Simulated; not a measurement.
# NbRu (P4/mmm): settings compared

Aim: see how the results for NbRu move with the level of theory and the settings. Levels: r2SCAN50, HF. Tasks: single point, relaxation of cell and atoms.

All numbers are computed with an electronic-structure code; they aren't measurements. Logs are shortened: lines on timing, memory, paths and dates and some standing lists are left out, and cuts for length are marked.

**1. The structure**

It takes space group P4/mmm (No. 123, tetragonal). Conventional cell: a = 3.000 Å, b = 3.000 Å, c = 3.380 Å, α = 90.00°, β = 90.00°, γ = 90.00°. Ru (site symmetry 4/mmm) has 8 Nb at 2.71 Å and 4 Ru at 3.00 Å as nearest neighbours. Around Nb (site symmetry 4/mmm) lie 8 Ru at 2.71 Å and 4 Nb at 3.00 Å.

**2. Single point, r2SCAN50**

The input, input:

```
crystal:
  lattice:
    - [3.0, 0.0, 0.0]
    - [0.0, 3.0, 0.0]
    - [0.0, 0.0, 3.38]
  atoms:
    - { symbol: Ru, position: [0.5, 0.5, 0.5] }
    - { symbol: Nb, position: [0.0, 0.0, 0.0] }
hamiltonian:
  xc: r2scan50
  pseudopotentials: { kind: paw }
kpoints:
  mp_grid: { grid: [5, 5, 4] }
scf:
  occupations: { method: fermi_dirac, width: 0.05 }
output:
  forces: true
  stress: true
  eigenvalues: true
  write_density: true
  write_potential: true
  elf: true
  volumetric_format: npy
```

Potentials or basis: built-in PAW.

Standard output:

```text
Warning: output.stress: scf.convergence.dr2_threshold = 1e-7 eV (the SCF's general default) is looser than the 2e-10 eV advised for a printed stress (1e-10 eV for each atom of the cell: 2). What an SCF threshold leaves in a stress goes as its square root, and in the free energy as the threshold itself, and one threshold admits the most on a small cell: of the crystals measured, under no hybrid functional and no lock of the moments, on runs that ended without the residual-converged pass, on stresses that held no estimate of that error, the worst erred by over 100 MPa in a component at 1e-7 eV an atom and by under 5 at 1e-10. Set scf.convergence.dr2_threshold to 2e-10 eV or tighter. The threshold is an SCF's pass mark: one that does not reach it within its budget of iterations ends unconverged, or closes short of it on a stop that the run arms, and scf.convergence.dr2_threshold's page says what that costs each kind of run
Warning: output.stress: scf.exx.energy_threshold = 1e-6 eV is looser than the 2e-8 eV advised for a stress under a hybrid functional (1e-8 eV for each atom of the cell: 2). Every SCF of the exchange loop can meet its threshold on dr2 while the loop round them stops early: no threshold on dr2 bounds what that leaves in the stress. Set scf.exx.energy_threshold to 2e-8 eV or tighter. The threshold is the loop's pass mark: a loop that does not reach it within its budget of cycles ends unconverged, and scf.exx.energy_threshold's page has the law
GPUs: using 1 of 1 available (devices: 1).
Engine: dft, x86_64-unknown-linux-gnu
Pseudopotentials: kind: paw
Pseudopotential: Ru, paw, valence charge 16, recommended cutoff 500 eV (meta_gga), Ru.paw
Pseudopotential: Nb, paw, valence charge 13, recommended cutoff 500 eV (meta_gga), Nb.paw
Functional definition: r2SCAN50
  parameter a = 0.5
  parameter k0 = 0.174
  parameter k1 = 0.065
  parameter a1 = 4.9479
  exchange = (1 - a)*r2scan_x(k0 = k0, k1 = k1, a1 = a1) + a*exact_x
  correlation = r2scan_c
device memory: the entry about to start is reckoned to put 0.6 GiB on a device that reports 43.1 GiB free (of which the cap on the GPU budget leaves the run 18.0 GiB)
GPU FFT provider: cuFFT
GPU libraries: cuBLAS 13.8.2, cuFFT 12.4.0, cuSOLVER 12.3.4
Crystal: 2 atoms, lattice volume = 30.420 Å³
Basis set: ecut = 500 eV, 805 PW (Γ), exchange–correlation on 96×96×100 points (64 copies of the dense FFT grid, shifted against one another)
Bands: 19, of which v1, the nominal top of the filled ones, is band 15 counted from 1 (14 counted from 0)
Symmetry: 16 space group operations
Space group: P4/mmm (ITA 123), of the structure as read, at distance tolerance 3.1e-5 Å
k-points: 18 of 100
Non-local potential: Ru, projectors of the file, l = 0: 3, l = 1: 2, l = 2: 2, l = 3: 1
Non-local potential: Nb, projectors of the file, l = 0: 3, l = 1: 2, l = 2: 2, l = 3: 1
PAW form: soft (Blöchl's): semilocal exchange-correlation on the pseudo side does not see the compensation charge
PAW frozen core: Ru, regenerated for the run's functional, and the local potential with it (the file was generated under x = pbe(κ = 0.804, μ = 0.2195149727645171), c = pbe(β = 0.06672455060314922))
PAW frozen core: Nb, regenerated for the run's functional, and the local potential with it (the file was generated under x = pbe(κ = 0.804, μ = 0.2195149727645171), c = pbe(β = 0.06672455060314922))
PAW one-centre angular grid: Ru, 590 points (default); XC on 160 Gauss nodes
PAW one-centre angular grid: Nb, 590 points (default); XC on 160 Gauss nodes
Initial density: superposition of atomic densities (neutral atoms: chi_scale 0, normalization atom), corrected by the library's trained network
Initial wavefunctions: pseudopotential atomic-orbital guess
GPU buffer pool allocated for 14400 grid points (all kernels)
GPU transforms: local potential and band sums: pruned to the plane-wave sphere, on 24×24×25
Functional: x = r2scan, c = r2scan; τ floored in thin density (d = 2e-4 eV/Å³), warm-up for x = 0.5 r2scan + 0.5 exact, c = r2scan; τ floored in thin density (d = 2e-4 eV/Å³)
SCF iter   1: F=—  HF=-10454.853436 eV  |F-HF|=—  |Δ(HF+E_count)|=         —  Δρ=2.10e-2  dr2=2.52e-1  dr2_τ=3.26e-2  ethr=1.77e-3  ⟨swp⟩=4.9  Hψ=1264  notcnv=0
preconditioner: auto → none  [metal: Δε(μ)=0.064 eV  Ē_g=5.693 eV  σ=0.050 eV  W_gap=0.28  n_scr=6 (ndim 8)  ℏωp=24.3 eV  f_vac=0.000  D(μ)=1.72/eV (n_scr^D=18)  sad-step TF]
iter 2 solved again at ethr=7.67e-5 eV; its pass at ethr=8.68e-4 eV (dr2=2.22e-2 eV) is discarded
SCF iter   2: F=—  HF=-10454.823271 eV  |F-HF|=—  |Δ(HF+E_count)|=   3.02e-2  Δρ=9.90e-3  dr2=2.18e-2  dr2_τ=1.58e-2  ethr=7.67e-5  ⟨swp⟩=2.2  Hψ=1388  notcnv=0
SCF iter   3: F=—  HF=-10454.822431 eV  |F-HF|=—  |Δ(HF+E_count)|=   8.40e-4  Δρ=3.46e-3  dr2=3.83e-3  dr2_τ=4.02e-4  ethr=7.52e-5  ⟨swp⟩=3.1  Hψ=823  notcnv=0
SCF iter   4: F=—  HF=-10454.822451 eV  |F-HF|=—  |Δ(HF+E_count)|=   1.98e-5  Δρ=1.40e-3  dr2=2.25e-4  dr2_τ=4.94e-5  ethr=1.32e-5  ⟨swp⟩=2.1  Hψ=615  notcnv=0
SCF iter   5: F=—  HF=-10454.822593 eV  |F-HF|=—  |Δ(HF+E_count)|=   1.42e-4  Δρ=4.07e-4  dr2=1.53e-5  dr2_τ=2.35e-6  ethr=7.76e-7  ⟨swp⟩=3.3  Hψ=701  notcnv=0
SCF iter   6: F=—  HF=-10454.822607 eV  |F-HF|=—  |Δ(HF+E_count)|=   1.39e-5  Δρ=8.46e-5  dr2=1.12e-6  dr2_τ=7.18e-8  ethr=5.28e-8  ⟨swp⟩=3.1  Hψ=726  notcnv=0
SCF iter   7: F=—  HF=-10454.822607 eV  |F-HF|=—  |Δ(HF+E_count)|=   4.40e-7  Δρ=1.19e-5  dr2=2.84e-8  dr2_τ=1.56e-9  ethr=3.85e-9  ⟨swp⟩=3.1  Hψ=681  notcnv=0
SCF iter   8: F=-10454.822607 eV  HF=-10454.822607 eV  |F-HF|=1.78e-10  |Δ(HF+E_count)|=   5.89e-9  Δρ=2.14e-6  dr2=7.63e-10  dr2_τ=1.08e-10  ethr=9.81e-11  ⟨swp⟩=3.3  Hψ=849  notcnv=0
SCF 1 converged in 8 iterations: F = -10454.822607 eV  dr2 = 7.63e-10
device memory: the entry about to start is reckoned to put 1.2 GiB on a device that reports 44.9 GiB free (of which the cap on the GPU budget leaves the run 18.0 GiB)
GPU FFT provider: cuFFT
GPU libraries: cuBLAS 13.8.2, cuFFT 12.4.0, cuSOLVER 12.3.4
Initial density: handed on by an earlier stage of this run
Initial wavefunctions: those handed on with the density
[... 80 lines left out ...]
Frozen-core exchange: fock
SCF iter   1: F=—  HF=-10449.962220 eV  |F-HF|=—  |Δ(HF+E_count)|=         —  Δρ=3.54e-4  dr2=5.39e-5  dr2_τ=1.26e-6  ethr=1.37e-5  ⟨swp⟩=2.2  Hψ=688  notcnv=0
preconditioner: auto → none  [insulator: Δε(μ)=0.823 eV  Ē_g=9.111 eV  σ=0.050 eV  W_gap=0.88  n_scr=6 (ndim 8)  ℏωp=24.3 eV  f_vac=0.000  D(μ)=0.35/eV (n_scr^D=0)]
SCF iter   2: F=—  HF=-10449.962209 eV  |F-HF|=—  |Δ(HF+E_count)|=   1.11e-5  Δρ=6.94e-5  dr2=3.06e-5  dr2_τ=1.43e-7  ethr=7.83e-8  ⟨swp⟩=3.0  Hψ=696  notcnv=0
SCF iter   3: F=—  HF=-10449.962535 eV  |F-HF|=—  |Δ(HF+E_count)|=   3.26e-4  Δρ=6.97e-5  dr2=5.46e-6  dr2_τ=1.40e-7  ethr=3.20e-9  ⟨swp⟩=4.1  Hψ=976  notcnv=0
SCF iter   4: F=—  HF=-10449.962534 eV  |F-HF|=—  |Δ(HF+E_count)|=   5.69e-7  Δρ=1.43e-5  dr2=3.08e-6  dr2_τ=5.77e-9  ethr=3.20e-9  ⟨swp⟩=3.0  Hψ=689  notcnv=0
SCF iter   5: F=—  HF=-10449.962547 eV  |F-HF|=—  |Δ(HF+E_count)|=   1.24e-5  Δρ=7.23e-5  dr2=2.55e-6  dr2_τ=1.10e-7  ethr=1.18e-10  ⟨swp⟩=4.7  Hψ=1267  notcnv=0
SCF iter   6: F=—  HF=-10449.962546 eV  |F-HF|=—  |Δ(HF+E_count)|=   4.22e-7  Δρ=3.86e-6  dr2=7.47e-7  dr2_τ=3.86e-10  ethr=1.18e-10  ⟨swp⟩=4.0  Hψ=949  notcnv=0
Mixer restart at iter 6: flushing history
SCF iter   7: F=—  HF=-10449.962549 eV  |F-HF|=—  |Δ(HF+E_count)|=   2.82e-6  Δρ=4.90e-5  dr2=4.84e-7  dr2_τ=2.76e-8  ethr=6.36e-12  ⟨swp⟩=5.2  Hψ=1341  notcnv=0
SCF iter   8: F=—  HF=-10449.962549 eV  |F-HF|=—  |Δ(HF+E_count)|=   2.56e-7  Δρ=3.10e-5  dr2=6.24e-7  dr2_τ=3.78e-8  ethr=6.36e-12  ⟨swp⟩=5.0  Hψ=1281  notcnv=0
SCF iter   9: F=—  HF=-10449.962549 eV  |F-HF|=—  |Δ(HF+E_count)|=   4.14e-8  Δρ=2.85e-5  dr2=4.79e-7  dr2_τ=3.61e-8  ethr=6.36e-12  ⟨swp⟩=4.9  Hψ=1312  notcnv=0
SCF iter  10: F=—  HF=-10449.962549 eV  |F-HF|=—  |Δ(HF+E_count)|=   1.69e-8  Δρ=6.44e-6  dr2=3.87e-8  dr2_τ=1.90e-10  ethr=6.36e-12  ⟨swp⟩=4.3  Hψ=1015  notcnv=0
SCF iter  11: F=—  HF=-10449.962549 eV  |F-HF|=—  |Δ(HF+E_count)|=   7.99e-8  Δρ=2.57e-6  dr2=8.84e-9  dr2_τ=2.23e-10  ethr=6.36e-12  ⟨swp⟩=4.4  Hψ=958  notcnv=0
SCF iter  12: F=—  HF=-10449.962549 eV  |F-HF|=—  |Δ(HF+E_count)|=   1.87e-8  Δρ=1.29e-6  dr2=1.27e-9  dr2_τ=5.51e-11  ethr=6.36e-12  ⟨swp⟩=3.7  Hψ=804  notcnv=0  defer=1
SCF iter  13: F=—  HF=-10449.962549 eV  |F-HF|=—  |Δ(HF+E_count)|=   2.37e-9  Δρ=4.75e-7  dr2=1.56e-10  dr2_τ=4.71e-12  ethr=1.64e-12  ⟨swp⟩=3.7  Hψ=851  notcnv=0
SCF iter  14: F=—  HF=-10449.962549 eV  |F-HF|=—  |Δ(HF+E_count)|=  3.82e-10  Δρ=1.78e-7  dr2=1.66e-11  dr2_τ=3.22e-13  ethr=1.00e-12  ⟨swp⟩=3.3  Hψ=657  notcnv=0
SCF iter  15: F=-10449.962549 eV  HF=-10449.962549 eV  |F-HF|=0.00e0  |Δ(HF+E_count)|=  3.64e-11  Δρ=5.73e-8  dr2=1.97e-12  dr2_τ=6.64e-14  ethr=1.00e-12  ⟨swp⟩=2.2  Hψ=610  notcnv=0
SCF 7 converged in 15 iterations: F = -10449.962549 eV  dr2 = 1.97e-12
  Residual-converged pass: ⟨swp⟩=4.0  Hψ=991  notcnv=0  max |occ|·‖R‖ = 1.0e-8 eV (tolerance 1.0e-8 eV)  dr2=1.94e-12  dr2_τ=6.88e-14  dr2_onsite=4.21e-14  max |Δocc| = 4.4e-16
hybrid outer 6: dexx = +1.205e-4 eV, tail = 3.65e-4 eV, Δε = 3.33e-2 eV (about 4.48e-3 eV left of the loop's levels)
GPU FFT provider: cuFFT
GPU libraries: cuBLAS 13.8.2, cuFFT 12.4.0, cuSOLVER 12.3.4
GPU buffer pool allocated for 14400 grid points (all kernels)
GPU transforms: local potential and band sums: pruned to the plane-wave sphere, on 24×24×25
Exchange kernel: α = 0.5000, full range, Wigner–Seitz truncation, v(0) = 7186.8973 eV·Å³, q-mesh 5×5×4, nearest image of the exchange supercell L = 13.52 Å, pair-density grid 18×18×20, without the augmentation charges, whose exchange is taken in its separable form by FFT convolution over the k-point mesh (sized by the pseudopotential files, 24×24×25 at the most), smooth part of the exact exchange by density-matrix convolution in up to 1.69 GiB of GPU memory as planned if the GPU has room (build and FFT work areas not counted)
Frozen-core exchange: fock
SCF iter   1: F=—  HF=-10449.962549 eV  |F-HF|=—  |Δ(HF+E_count)|=         —  Δρ=3.88e-6  dr2=2.26e-9  dr2_τ=5.23e-10  ethr=1.19e-9  ⟨swp⟩=3.2  Hψ=838  notcnv=0
preconditioner: auto → none  [insulator: Δε(μ)=0.820 eV  Ē_g=9.111 eV  σ=0.050 eV  W_gap=0.88  n_scr=6 (ndim 8)  ℏωp=24.3 eV  f_vac=0.000  D(μ)=0.35/eV (n_scr^D=0)]
SCF iter   2: F=-10449.962549 eV  HF=-10449.962549 eV  |F-HF|=3.53e-10  |Δ(HF+E_count)|=   4.55e-9  Δρ=3.04e-6  dr2=1.01e-9  dr2_τ=8.35e-11  ethr=4.27e-12  ⟨swp⟩=3.9  Hψ=903  notcnv=0
SCF 8 converged in 2 iterations: F = -10449.962549 eV  dr2 = 1.01e-9
  Residual-converged pass: ⟨swp⟩=2.0  Hψ=548  notcnv=0  max |occ|·‖R‖ = 2.3e-6 eV (tolerance 2.4e-6 eV)  dr2=1.01e-9  dr2_τ=8.36e-11  dr2_onsite=6.21e-11  max |Δocc| = 5.3e-17
hybrid outer 7: dexx = +6.142e-9 eV, tail = 3.55e-9 eV, Δε = 1.71e-4 eV (about 8.06e-5 eV left of the loop's levels), ΔF = 2.52e-29 eV/Å (tail 1.34e-29)
hybrid SCF converged: 7 outer / 44 inner (+8 warm-up), last move |dexx| = 6.14e-9 eV, tail = 3.55e-9 eV
Stability not checked: this state was not tested for a lower state beside it, because the functional holds exact exchange (a hybrid, or Hartree-Fock), whose exchange loop this test does not read (fock_operator; see scf.lower_state_search)
Free energy (F): -10449.962549 eV
Frozen-core exchange: fock
Harris-Foulkes:  -10449.962549 eV  (|F-HF|=3.53e-10)
Internal energy: -10449.959525 eV  (E = F + TS)
E sigma→0 (E₀):  -10449.961037 eV
Entropy (-TS):   -0.003024 eV (-1.512 meV/atom)
Fermi energy:    21.320001 eV
--- Per-component energies (eV) ---
  E_band       = -269.382352
  E_kinetic    = 910.400468
  E_local      = -1983.544922  (includes V_loc(G=0)·N_el)
  E_nonlocal   = 453.101940
  E_hartree    = 639.825522
  E_xc         = -196.006770
  E_vxc        = -265.418859  (∫ρ·V_xc dr)
  E_exx        = -206.067161  (= α·E_x^exact, valence–valence)
  E_paw        = -6515.873863  (= ΣΔE_a)
  E_vpaw       = -263.817603  (= ΣTr[D̂ρ^β])
  E_aug_tail   = 0.000090  (compensation charges beyond the density's cutoff)
  E_vtau       = 12.379479  (kinetic-family band-sum trace: ∫τ·v_τ [+ j·A + Jᵃ·Aᵃ] dr)
  E_ewald      = -3549.901119
  E_core_change = -1.893709  (= ΣΔE_core)
  E_smearing   = -0.003024  (= −TS)
  E_closure    = -0.000000  (closes the sum)
  Σ components = -10449.962549   (vs F -10449.962549, Δ=-3.64e-12)
--- Forces (eV/Å), atoms counted from 1 ---
  atom   1  Ru     0.00000000     0.00000000     0.00000000
  atom   2  Nb     0.00000000     0.00000000     0.00000000
  max |Σ_I F_I| component: 1.74e-29 eV/Å
--- Stress (GPa, compression-positive) ---
       -1.226076       0.000000       0.000000
        0.000000      -1.226076       0.000000
        0.000000       0.000000       3.515592
  P = ⅓ Tr σ = 0.3545 GPa (3.545 kbar)
--- Band table (eV; the first three rows and the last of 18) ---
  k-point 0: bands = ["-61.7694", "-43.5581", "-28.6338", "-28.5967", "-28.5967", "-16.2996", "-16.0350", "-16.0350", "10.6046", "12.9245", "13.3000", "17.0866", "17.0866", "18.1324", "23.3369", "25.5802", "27.6423", "27.6423", "27.7025"]
  k-point 1: bands = ["-61.7674", "-43.5549", "-28.6482", "-28.5908", "-28.5908", "-16.4857", "-16.0506", "-16.0506", "12.0568", "13.8980", "14.1405", "17.3862", "17.3862", "18.5084", "20.2207", "24.8149", "25.1710", "25.1710", "26.9566"]
  k-point 2: bands = ["-61.7646", "-43.5520", "-28.6568", "-28.5841", "-28.5841", "-16.6715", "-16.0653", "-16.0653", "14.4093", "14.8768", "15.9778", "17.2384", "17.8368", "17.8368", "18.9350", "22.3513", "23.3132", "23.3132", "26.1858"]
  k-point 17: bands = ["-61.7250", "-43.4033", "-28.8301", "-28.8237", "-28.6434", "-16.6963", "-16.6796", "-16.4773", "14.9281", "15.2390", "15.7195", "16.8744", "16.9059", "17.2150", "20.5572", "24.4887", "26.7999", "27.1630", "32.7271"]
```

It took 25 s on 1 × NVIDIA H100 80GB HBM3 with 2 threads of AMD EPYC 7R13 (Zen 3), shared host; peak memory 1.9 GiB.

Results:

```yaml
Free_energy: -10449.9625 eV
Pressure: 0.4 GPa
Band_gap_on_the_k_mesh: none (metal or under the smearing width)
```

Stress tensor (GPa, compression positive):
```
-1.23  0.00  0.00
 0.00 -1.23  0.00
 0.00  0.00  3.52
```

Caveat: the k mesh is coarse (spacing up to 0.46 Å⁻¹), so the values aren't converged, least of all with exact exchange; the PAW data sets come from PBE, with cores solved anew for the run's functional, which leaves a small shift of forces and pressure; the thresholds are loose for stress.

[end of part 1 of 2]
